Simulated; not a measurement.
Computed with DFT PBE, scalar-relativistic, plane waves, PAW. All cells share a 420 eV cutoff and Γ-centred k meshes spaced at most about 0.3 Å⁻¹ (about 0.25 or finer for metals, 2π included). No spin polarisation in the final relaxations.

These are static total energies at zero pressure.

Two forms of SnSeS were relaxed alike.

A. Space group P-6m2 (No. 187), hexagonal, a = 4.582 Å, c = 5.263 Å. Sn is surrounded by 2 Se at 2.63 Å and 3 S at 2.65 Å; Se is surrounded by 2 Sn at 2.63 Å; S has 3 Sn at 2.65 Å.

B. Space group P4/mmm (No. 123), tetragonal, a = 4.163 Å, c = 4.953 Å. Around Sn lie 4 Se at 2.94 Å; Se has 2 S at 2.48 Å and 4 Sn at 2.94 Å; around S lie 2 Se at 2.48 Å.

**Question.** Which would you expect to be lower, and how large is the difference?

**Answer.** They are level within the accuracy (3 meV/atom apart, with A the lower in these runs). A has space group P-6m2 (No. 187), 31.9 Å³/atom and no gap on its mesh; B has space group P4/mmm (No. 123), 28.6 Å³/atom and no gap. Counting S or Se atoms around Sn (for each partner element, those within 1.25 times its shortest distance or 1.15 times the sum of covalent radii, where it is the nearest in units of that sum or under 1.3), A has Sn 5 and B has Sn 4. Even the lower one lies +0.20 eV/atom against the reference forms of the elements (uncorrected), so neither is stable at this level. Both come from invented guesses. A third cell relaxed alike, in P3m1 (a Materials Project cell), lies 0.55 eV/atom below the lower of the two.

The k mesh leaves some 4 meV/atom of noise in the energy of each metallic cell. A magnetic state wasn't ruled out in cells without spin, among them P-6m2. Cells relaxed within their symmetry can be saddle points; a later kick test found a lower structure for SnSeS P-6m2.

Cost: 3 of the runs behind this (PBE cell relaxation; inputs of 3 atoms) took 13 to 34 s of wall time each, on one thread of Intel Xeon 6975P-C (Granite Rapids). Launch command: `dft run input.yaml --threads 1 --pin off --max-ram 2560MiB --backend cpu --events-out ev --progress --plain --runs-dir out`. The hosts were shared, so the times are rough. The program was a development build.
